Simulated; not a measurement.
An 8-atom cell of Li2PbGeS4 (I-42m) from a materials database at its r2SCAN geometry, run in a PAW code at 3 levels of theory. (Simulation; spin polarisation is off.)

The r2SCAN input:
```yaml
crystal:
  lattice:
    - [-3.2592971946, 3.2592971946, 3.9417399282]
    - [3.2592971946, -3.2592971946, 3.9417399282]
    - [3.2592971946, 3.2592971946, -3.9417399282]
  atoms:
    - { symbol: Li, position: [0.75, 0.25, 0.5] }
    - { symbol: Li, position: [0.25, 0.75, 0.5] }
    - { symbol: Ge, position: [0.5, 0.5, 0.0] }
    - { symbol: Pb, position: [0.0, 0.0, 0.0] }
    - { symbol: S, position: [0.4639024532, 0.8580462662, 0.0] }
    - { symbol: S, position: [0.1419537338, 0.1419537338, 0.6058561871] }
    - { symbol: S, position: [0.5360975468, 0.5360975468, 0.3941438129] }
    - { symbol: S, position: [0.8580462662, 0.4639024532, 0.0] }
kpoints:
  mp_grid: { grid: [6, 6, 6] }
  band_path:
    path:
      - [0.0, 0.0, 0.0]
      - [0.0, 0.0, 0.5]
      - [0.25, 0.25, 0.25]
      - [0.0, 0.5, 0.0]
      - [0.5, 0.5, -0.5]
      - [0.4209275238, 0.5790724762, -0.4209275238]
      - [-0.4209275238, 0.4209275238, 0.4209275238]
      - [-0.3418550476, 0.3418550476, 0.5]
      - [0.5, 0.5, -0.3418550476]
      - [-0.010417, 0.447917, 0.28125]
      - [-0.3788347714, 0.3788347714, 0.3788347714]
    npoints: 1
hamiltonian:
  xc: r2scan
scf:
  occupations: { method: fixed }
  n_extra_bands: 6
output:
  forces: true
  stress: true
  eigenvalues: true
```

Main results, then, where recorded, the levels near the gap in eV from the Fermi energy (columns number the bands from 0), one row a point of the path (Γ, X, P, N, M, S, S₀, R, G, (-0.010, 0.448, 0.281), S₀–Γ (0.10)):
```
Crystal: 8 atoms, lattice volume = 167.493 Å³
Symmetry: 8 space group operations
Space group: I-42m (ITA 121)
```
```
Basis set: ecut = 500 eV, 4235 PW (Γ)
Bands: 35, of which v1, the nominal top of the filled ones, is band 29 counted from 1 (28 counted from 0)
k-points: 30 of 216 (time reversal used)
Free energy (F): -20264.916474 eV
Fermi energy:    4.900558 eV
--- Forces (eV/Å), atoms counted from 1 ---
  atom   1  Li      0.00000      0.00000      0.00000
  atom   2  Li      0.00000      0.00000      0.00000
  atom   3  Ge      0.00000      0.00000      0.00000
  atom   4  Pb      0.00000      0.00000      0.00000
  atom   5  S       0.00058    -0.00058      0.00230
  atom   6  S     -0.00058    -0.00058    -0.00230
  atom   7  S       0.00058      0.00058    -0.00230
  atom   8  S     -0.00058      0.00058      0.00230
--- Stress (GPa, compression-positive) ---
        0.031262       0.000000       0.000000
        0.000000       0.031262       0.000000
        0.000000       0.000000      -0.019863
  P = ⅓ Tr σ = 0.0142 GPa (0.142 kbar)
```
```tsv
band_24	band_25	band_26	band_27	band_28	band_29	band_30	band_31
-1.349	-1.121	-1.071	-0.662	-0.662	3.784	4.252	5.474
-1.762	-1.224	-0.893	-0.847	-0.553	3.488	3.497	4.134
-1.848	-1.262	-0.923	-0.923	-0.535	3.023	3.943	3.943
-1.255	-1.087	-0.878	-0.813	0.000	2.949	3.453	3.577
-2.032	-0.478	-0.478	-0.395	-0.063	2.905	3.156	3.156
-1.803	-0.795	-0.481	-0.194	-0.162	2.788	2.960	3.297
-1.803	-0.795	-0.481	-0.194	-0.162	2.788	2.960	3.297
-1.612	-0.843	-0.543	-0.320	-0.219	2.789	3.197	3.322
-1.612	-0.843	-0.543	-0.320	-0.219	2.789	3.197	3.322
-1.577	-1.339	-0.708	-0.558	-0.402	2.628	3.911	4.020
-1.621	-0.989	-0.534	-0.329	-0.091	2.665	3.023	3.479
```

With r2SCAN the valence top lies at N and the conduction bottom at k = (-0.010, 0.448, 0.281), 2.63 eV higher; the smallest vertical gap, at S₀–Γ (0.10 of the way from S₀), is 2.76 eV. The lowest empty level at S₀–Γ (0.10 of the way from S₀) lies only 36 meV higher, so the place of the conduction bottom isn't settled.

HSE06. Against the first input these blocks differ (the band path and keys that only write files left aside):
```yaml
kpoints:
  mp_grid: { grid: [4, 4, 4] }
hamiltonian:
  xc: hse06
```

```
Basis set: ecut = 420 eV, 3293 PW (Γ)
Bands: 35, of which v1, the nominal top of the filled ones, is band 29 counted from 1 (28 counted from 0)
k-points: 13 of 64 (time reversal used)
Exchange kernel: α = 0.2500, screened, ω = 0.2079 Å⁻¹, Wigner–Seitz truncation, v(0) = 1046.7338 eV·Å³, q-mesh 4×4×4
hybrid outer 1: dexx = +1.830e-2 eV, tail = 4.78e-5 eV
hybrid outer 2: dexx = +6.154e-7 eV, tail = 1.81e-8 eV, Δε = 2.16e-3 eV, ΔF = 2.20e-3 eV/Å
Free energy (F): -20232.641293 eV
Fermi energy:    4.565417 eV
--- Forces (eV/Å), atoms counted from 1 ---
  atom   1  Li      0.00000      0.00000      0.00000
  atom   2  Li      0.00000      0.00000      0.00000
  atom   3  Ge      0.00000      0.00000      0.00000
  atom   4  Pb      0.00000      0.00000      0.00000
  atom   5  S     -0.02111      0.02111      0.00524
  atom   6  S       0.02111      0.02111    -0.00524
  atom   7  S     -0.02111    -0.02111    -0.00524
  atom   8  S       0.02111    -0.02111      0.00524
--- Stress (GPa, compression-positive) ---
       -0.291453       0.000000       0.000000
        0.000000      -0.291453       0.000000
        0.000000       0.000000      -0.128059
  P = ⅓ Tr σ = -0.2370 GPa (-2.370 kbar)
```
```tsv
band_24	band_25	band_26	band_27	band_28	band_29	band_30	band_31
-1.499	-1.213	-1.130	-0.739	-0.739	4.300	4.890	6.067
-1.885	-1.408	-0.928	-0.925	-0.645	3.970	4.019	4.757
-2.062	-1.449	-1.042	-1.042	-0.543	3.564	4.453	4.453
-1.394	-1.194	-0.921	-0.876	0.000	3.356	3.916	4.222
-2.191	-0.541	-0.541	-0.333	-0.158	3.523	3.577	3.577
-1.925	-0.826	-0.549	-0.294	-0.141	3.189	3.509	3.802
-1.925	-0.826	-0.549	-0.294	-0.141	3.189	3.509	3.802
-1.720	-0.866	-0.613	-0.427	-0.218	3.211	3.753	3.815
-1.720	-0.866	-0.613	-0.427	-0.218	3.211	3.753	3.815
-1.702	-1.476	-0.763	-0.672	-0.406	3.086	4.512	4.519
-1.725	-1.027	-0.614	-0.429	-0.074	3.063	3.553	4.023
```

With HSE06 the valence top lies at N and the conduction bottom at S₀–Γ (0.10 of the way from S₀), 3.06 eV higher; the smallest vertical gap, at S₀–Γ (0.10 of the way from S₀), is 3.14 eV. The lowest empty level at k = (-0.010, 0.448, 0.281) lies only 23 meV higher, so the place of the conduction bottom isn't settled. The mean stress, -0.2 GPa, is small, and the program warns that its thresholds are loose for a hybrid's stress.

PBE0. Against the first input these blocks differ (the band path and keys that only write files left aside):
```yaml
kpoints:
  mp_grid: { grid: [4, 4, 4] }
hamiltonian:
  xc: pbe0
```

```
Basis set: ecut = 420 eV, 3293 PW (Γ)
Bands: 35, of which v1, the nominal top of the filled ones, is band 29 counted from 1 (28 counted from 0)
k-points: 13 of 64 (time reversal used)
hybrid outer 1: dexx = +2.777e-2 eV, tail = 6.32e-5 eV
hybrid outer 2: dexx = +1.611e-6 eV, tail = 3.83e-8 eV, Δε = 2.75e-3 eV, ΔF = 2.63e-3 eV/Å
Free energy (F): -20230.452749 eV
Fermi energy:    4.210009 eV
--- Forces (eV/Å), atoms counted from 1 ---
  atom   1  Li      0.00000      0.00000      0.00000
  atom   2  Li      0.00000      0.00000      0.00000
  atom   3  Ge      0.00000      0.00000      0.00000
  atom   4  Pb      0.00000      0.00000      0.00000
  atom   5  S     -0.03176      0.03176    -0.00690
  atom   6  S       0.03176      0.03176      0.00690
  atom   7  S     -0.03176    -0.03176      0.00690
  atom   8  S       0.03176    -0.03176    -0.00690
--- Stress (GPa, compression-positive) ---
       -0.365945       0.000000       0.000000
        0.000000      -0.365945       0.000000
        0.000000       0.000000      -0.230682
  P = ⅓ Tr σ = -0.3209 GPa (-3.209 kbar)
```
```tsv
band_24	band_25	band_26	band_27	band_28	band_29	band_30	band_31
-1.546	-1.243	-1.155	-0.757	-0.757	4.997	5.595	6.792
-1.925	-1.445	-0.950	-0.934	-0.665	4.651	4.712	5.464
-2.105	-1.488	-1.070	-1.070	-0.549	4.251	5.147	5.147
-1.428	-1.222	-0.938	-0.890	0.000	4.024	4.597	4.929
-2.239	-0.558	-0.558	-0.324	-0.174	4.215	4.251	4.251
-1.961	-0.839	-0.562	-0.312	-0.131	3.845	4.188	4.492
-1.961	-0.839	-0.562	-0.312	-0.131	3.845	4.188	4.492
-1.749	-0.877	-0.631	-0.448	-0.208	3.865	4.431	4.511
-1.749	-0.877	-0.631	-0.448	-0.208	3.865	4.431	4.511
-1.737	-1.509	-0.778	-0.697	-0.407	3.752	5.215	5.218
-1.755	-1.041	-0.627	-0.448	-0.062	3.711	4.230	4.718
```

PBE0 gives an indirect gap of 3.71 eV, from N to S₀–Γ (0.10 of the way from S₀); the least direct gap is 3.77 eV at S₀–Γ (0.10 of the way from S₀). The mean stress, -0.3 GPa, is small, and the program warns that its thresholds are loose for a hybrid's stress.

Small level splittings and stresses of the hybrids carry the error of their coarser meshes.

Totals of different functionals can't be compared.

Spin-orbit coupling is left out; in compounds of Pb, Bi, Tl or Hg it can lower a gap by up to about 1 eV, split its edges or invert the bands.

Wall-clock times with 8 atoms in the input: PBE band structure, 5 s; r2SCAN single point, 6.3 s; PBE relaxation, 10 s; r2SCAN relaxation, 21 s; HSE06 single point, 92 s; PBE0 single point, 93 s. They ran on 4 threads of Intel Xeon 6975P-C (Granite Rapids). Launch command: `dft run input.yaml --threads 4 --pin off --max-ram 5529MiB --backend cpu --events-out ev --progress --plain --runs-dir out`. This isn't a like-for-like benchmark. The hosts were shared, so the times are rough. The program was a development build.
